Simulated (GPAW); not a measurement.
A run of GPAW 26.7.0:

Contents of run.py:

```python
from ase import Atoms
from ase.eos import EquationOfState
from ase.io import Trajectory
from ase.units import GPa
from ase.parallel import parprint
from gpaw import GPAW, PW

atoms = Atoms(['Te', 'Te', 'Ge', 'Ge', 'Ga', 'Ga'],
              cell=[[2.0360825463, 1.1755328062, 12.0049082522],
                    [-2.0360825463, 1.1755328062, 12.0049082522],
                    [0.0, -2.3510656124, 12.0049082522]],
              scaled_positions=[[0.88636525, 0.88636525, 0.88636525],
                                [0.11363475, 0.11363475, 0.11363475],
                                [0.67776313, 0.67776313, 0.67776313],
                                [0.32223687, 0.32223687, 0.32223687],
                                [0.74540703, 0.74540703, 0.74540703],
                                [0.25459297, 0.25459297, 0.25459297]],
              pbc=True)

traj = Trajectory('eos.traj', 'w')
volumes, energies = [], []
for x in [0.94, 0.96, 0.98, 1.0, 1.02, 1.04, 1.06]:
    a = atoms.copy()
    a.set_cell(atoms.cell * x**(1 / 3), scale_atoms=True)
    calc = GPAW(mode=PW(600),
                xc='LDA',
                kpts={'size': (5, 5, 5), 'gamma': True},
                occupations={'name': 'fermi-dirac', 'width': 0.05},
                nbands=27,
                convergence={'density': 1e-05, 'energy': 1e-05},
                maxiter=150,
                txt=f'eos-{x:.2f}.txt')
    a.calc = calc
    energies.append(a.get_potential_energy(force_consistent=True))
    volumes.append(a.get_volume())
    p = -a.get_stress()[:3].mean() / GPa
    calc.write(f'eos-{x:.2f}.gpw')
    traj.write(a)
    parprint(f'{x:.2f} {volumes[-1]:10.4f} A^3 {energies[-1]:14.6f} eV {p:9.3f} GPa', flush=True)

v0, e0, B = EquationOfState(volumes, energies, eos='birchmurnaghan').fit()
parprint(f'V0 = {v0:.4f} A^3, E0 = {e0:.6f} eV, B0 = {B / GPa:.2f} GPa')
```

Potentials or basis: the program's PAW data sets (release 1.2.1) made for this functional, pw.

Run with:

```sh
$ OMP_NUM_THREADS=1 mpirun -n 4 gpaw python run.py
```

Hardware: 4 MPI ranks on Arm Neoverse V2, with other jobs on the host.

Estimate the wall time of this run.

Run time: 8.3 min on 4 MPI ranks on Arm Neoverse V2, on a shared host, peak memory 1.5 GiB a rank. Counts: scf iterations 71, plane waves 5552, bands 27, k points 19.
